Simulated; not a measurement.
# SiO2 (Quartz): properties at the relaxed cell

One table from this session's results is given with a row withheld; the runs are named, their logs left out.

Method: DFT r2SCAN, scalar-relativistic, plane waves, PAW.

### The starting structure

The structure is trigonal, space group P3_121 (No. 152). The conventional cell has a = 4.921 Å, b = 4.921 Å, c = 5.417 Å, α = 90.00°, β = 90.00°, γ = 120.00°. Si (site symmetry 2) is surrounded by 4 O at 1.61 to 1.62 Å. Around O (site symmetry 1) lie 2 Si at 1.61 to 1.62 Å.

Coordinates:

```cif
data_structure
_symmetry_space_group_name_H-M 'P 1'
_symmetry_Int_Tables_number 1
_cell_length_a 4.9208
_cell_length_b 4.9208
_cell_length_c 5.4175
_cell_angle_alpha 90.000
_cell_angle_beta 90.000
_cell_angle_gamma 120.000
_cell_volume 113.61
loop_
_atom_site_label
_atom_site_type_symbol
_atom_site_fract_x
_atom_site_fract_y
_atom_site_fract_z
_atom_site_occupancy
Si1 Si 0.53097 0.00000 0.33333 1
Si2 Si 0.00000 0.53097 0.66667 1
Si3 Si 0.46903 0.46903 0.00000 1
O1 O 0.14426 0.41319 0.88199 1
O2 O 0.58681 0.73107 0.21533 1
O3 O 0.26893 0.85574 0.54866 1
O4 O 0.41319 0.14426 0.11801 1
O5 O 0.73107 0.58681 0.78467 1
O6 O 0.85574 0.26893 0.45134 1
```

This cell was relaxed beforehand with the same method: volume 12.62 Å³/atom, gap on the mesh 6.60 eV.

The first run:

Input file input.yaml:

```yaml
crystal:
  lattice:
    - [4.8711144994, 0.0, 0.0]
    - [-2.4355572497, 4.2185089013, 0.0]
    - [0.0, 0.0, 5.3627266483]
  atoms:
    - { symbol: Si, position: [0.5309683943, 0.0, 0.3333333333] }
    - { symbol: Si, position: [0.0, 0.5309683943, 0.6666666667] }
    - { symbol: Si, position: [0.4690316057, 0.4690316057, 0.0] }
    - { symbol: O, position: [0.1442637595, 0.4131888187, 0.8819924102] }
    - { symbol: O, position: [0.5868111813, 0.7310749408, 0.2153257435] }
    - { symbol: O, position: [0.2689250592, 0.8557362405, 0.5486590768] }
    - { symbol: O, position: [0.4131888187, 0.1442637595, 0.1180075898] }
    - { symbol: O, position: [0.7310749408, 0.5868111813, 0.7846742565] }
    - { symbol: O, position: [0.8557362405, 0.2689250592, 0.4513409232] }
basis:
  ecutwfc: 500
kpoints:
  mp_grid: { grid: [6, 6, 4] }
hamiltonian:
  xc: r2scan
scf:
  occupations: { method: gaussian, width: 0.02 }
output:
  forces: true
  stress: true
  eigenvalues: true
relax:
  adjacent_minimum: "off"
  f_tol: 0.01
  max_steps: 30
  cell: { stress_tol: 0.1, fix: [volume] }
```

Run with:

```sh
dft run input.yaml --threads 4 --pin off --max-ram 10240MiB --backend cpu --events-out ev --progress --plain --runs-dir out
```

Steps of the session up to this table: The cell scaled to 0.97 of its volume; The cell scaled to 1.03 of its volume; Point at V/V0 = 0.94; Volume × 1.06.

One table of the session follows, with a row left open; its other results are not shown here.

It belongs to the step «Equation of state». 

| volume (Å³/atom) | energy above the lowest point (meV/atom) | pressure (GPa) | gap on the mesh (eV) |
| --- | --- | --- | --- |
| 11.866 | 6.1 | 2.79 | 6.83 |
| 12.244 | 1.4 | 1.25 | 6.71 |
| 12.623 | 0.0 | -0.01 | 6.60 |
| 13.002 | ? | ? | ? |
| 13.380 | 4.8 | -1.89 | 6.39 |

Estimate the missing values for volume (Å³/atom) = 13.002.

Worked estimate for «energy above the lowest point (meV/atom)». A straight line through the neighbours (12.623, 0.0) and (13.380, 4.8) gives 0.0 + (4.8 − 0.0) × (13.002 − 12.623) / (13.380 − 12.623) = 2.4; a parabola fitted to 3 rows on both sides gives 1.1.

**Answer.** energy above the lowest point (meV/atom): 1.3; pressure (GPa): -1.05; gap on the mesh (eV): 6.49. In «energy above the lowest point (meV/atom)» the line misses by +1.1 and the parabola by -0.2.

Wall-clock times with 9 atoms in the input, where recorded: r2SCAN cell relaxation, 33 s; r2SCAN fixed-volume relaxation (4 runs), 31 to 38 s each. They ran on 4 threads of Arm Neoverse V2. This isn't a like-for-like benchmark. The hosts were shared with other jobs. The program was a development build.
